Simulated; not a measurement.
**Trial inputs on BaGaSi**

All trials start from this input:

```yaml
crystal:
  lattice:
    - [4.2377999971, 0.0, 0.0]
    - [-2.1188999985, 3.6700424536, 0.0]
    - [0.0, 0.0, 5.18213978]
  atoms:
    - { symbol: Ba, position: [0.0, 0.0, 0.0] }
    - { symbol: Ga, position: [0.33333333, 0.66666667, 0.5] }
    - { symbol: Si, position: [0.66666667, 0.33333333, 0.5] }
basis:
  ecutwfc: 420
kpoints:
  mp_grid: { grid: [6, 6, 4] }
hamiltonian:
  xc: pbe
scf:
  occupations: { method: gaussian, width: 0.1 }
output:
  forces: true
  stress: true
  eigenvalues: true
```

Command:

```bash
dft run input.yaml --threads 1 --pin off --max-ram 1331MiB --backend cpu --events-out ev --progress --plain --runs-dir out
```

The run converges in 8 SCF iterations on 21 irreducible k-points: pressure 0.30 GPa, no gap.

These settings were drawn at random to show what each does; none of the numbers is a converged property of the crystal. Each trial's input is given as a difference from the reference's; energies are extrapolated to zero smearing where there is one, and pressure is positive in compression.

Trial 1:

```diff
 basis:
-  ecutwfc: 420
+  ecutwfc: "25 Ry"
 kpoints:
-  mp_grid: { grid: [6, 6, 4] }
+  mp_grid: { grid: [6, 6, 4], shift: [0.57, 0.01, 0.63] }
```

The run converges in 8 SCF iterations on 144 irreducible k-points: energy 6.23 meV per atom above the reference, pressure 0.43 GPa, largest force 0.011 eV/Å, no gap. It warns that the cutoff lies under the recommended one, 420 eV for these potentials; that the mesh lowers the symmetry.

Of two timed runs behind this (PBE single point; inputs of 3 atoms), the shorter took 6.8 s of wall time and the longer 28 s, on one thread (processor not recorded). The program was a development build.
